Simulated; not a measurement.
## A run on FeCo3 that went wrong

The input below was meant for crystalline FeCo3, with r2SCAN, plane waves and PAW.

```yaml
crystal:
  lattice:
    - [2.46601, 0.0, 0.0]
    - [0.0, 2.46601, 0.0]
    - [0.0, 0.0, 7.063459]
  atoms:
    - { symbol: Fe, position: [0.0, 0.0, 0.0] }
    - { symbol: Co, position: [0.5, 0.5, 0.745404] }
    - { symbol: Co, position: [0.0, 0.0, 0.5] }
    - { symbol: Co, position: [0.5, 0.5, 0.254596] }
basis:
  ecutwfc: 500
kpoints:
  mp_grid: { grid: [16, 16, 6] }
hamiltonian:
  xc: r2scan
scf:
  occupations: { method: gaussian, width: 0.1 }
output:
  forces: true
  stress: true
  eigenvalues: true
```

Command:

```bash
dft run input.yaml --threads 1 --pin off --max-ram 2560MiB --backend cpu --events-out ev --progress --plain --runs-dir out
```

The program printed (HF is the Harris–Foulkes energy, dr2 the density residual in eV):

```text
Pseudopotential: Co, paw, valence charge 17, recommended cutoff 500 eV (meta_gga)
Crystal: 4 atoms, lattice volume = 42.954 Å³
Basis set: ecut = 500 eV, 1125 PW (Γ), exchange–correlation on 72×72×216 points (64 copies of the dense FFT grid, shifted against one another)
Bands: 41, of which v1, the nominal top of the filled ones, is band 34 counted from 1 (33 counted from 0)
Symmetry: 16 space group operations
Space group: P4/mmm (ITA 123), of the structure as read, at distance tolerance 3.5e-5 Å
k-points: 180 of 1536
PAW frozen core: Fe, regenerated for the run's functional (the file was generated under x = pbe(κ = 0.804, μ = 0.2195), c = pbe(β = 0.0667))
PAW frozen core: Co, regenerated for the run's functional (the file was generated under x = pbe(κ = 0.804, μ = 0.2195), c = pbe(β = 0.0667))
Initial density: superposition of atomic densities, corrected by the library's trained network
SCF iter   1: HF=-19877.969041 eV  Δρ=3.38e-2  dr2=5.79e-1  dr2_τ=9.58e-2
SCF iter   2: HF=-19878.556336 eV  Δρ=1.84e-1  dr2=2.15e1  dr2_τ=1.45e-1  recentre
SCF iter   3: HF=-19878.135887 eV  Δρ=2.39e-2  dr2=2.51e-1  dr2_τ=4.87e-3
SCF iter   4: HF=-19878.142412 eV  Δρ=2.65e-2  dr2=2.83e-1  dr2_τ=3.24e-3
   ...
SCF iter  14: HF=-19878.135578 eV  Δρ=3.20e-5  dr2=4.80e-7  dr2_τ=3.94e-9
SCF iter  15: HF=-19878.135578 eV  Δρ=1.80e-5  dr2=2.05e-7  dr2_τ=2.27e-9
SCF iter  16: F=-19878.135578 eV  HF=-19878.135578 eV  Δρ=2.86e-6  dr2=3.24e-9  dr2_τ=5.39e-11
SCF 1 converged in 16 iterations: F = -19878.135578 eV  dr2 = 3.24e-9
SCF converged after 16 iterations
Free energy (F): -19878.135578 eV
E sigma→0 (E₀):  -19878.116869 eV
Entropy (-TS):   -0.037418 eV (-9.354 meV/atom)
Fermi energy:    18.842608 eV
--- Forces (eV/Å), atoms counted from 1 ---
  atom   1  Fe    -0.00000000     0.00000000     0.00000000
  atom   2  Co     0.00000000     0.00000000     0.60866605
  atom   3  Co    -0.00000000     0.00000000     0.00000000
  atom   4  Co     0.00000000     0.00000000    -0.60866605
--- Stress (GPa, compression-positive) ---
      -18.891994       0.000000       0.000000
        0.000000     -18.891994       0.000000
        0.000000       0.000000     -20.422580
  P = ⅓ Tr σ = -19.4022 GPa (-194.022 kbar)
```

Task: The run converged, but its numbers aren't those of the intended crystal and state. Why?

Result: The fault is no spin polarisation on a magnet. Without spin the run can't find the magnetic state. The cure is spin polarisation with moments.

The change to the input:

```diff
 crystal:
   atoms:
-    - { symbol: Fe, position: [0.0, 0.0, 0.0] }
-    - { symbol: Co, position: [0.5, 0.5, 0.745404] }
-    - { symbol: Co, position: [0.0, 0.0, 0.5] }
-    - { symbol: Co, position: [0.5, 0.5, 0.254596] }
+    - { symbol: Fe, position: [0.0, 0.0, 0.0], spin: 3.07 }
+    - { symbol: Co, position: [0.5, 0.5, 0.745404], spin: 2.07 }
+    - { symbol: Co, position: [0.0, 0.0, 0.5], spin: 2.1 }
+    - { symbol: Co, position: [0.5, 0.5, 0.254596], spin: 2.07 }
+magnetization:
+  spin_polarized: true
```

With the mended input the run converges and gives a largest force of 0.436 eV/Å, a pressure of 6.63 GPa. The faulty run's energy lay 598 meV per atom higher.

The mended run took 9 min on 1 thread of Intel(R) Xeon(R) Processor @ 2.50GHz (Skylake/Cascade Lake), with other jobs on the host, peak memory 1.2 GiB.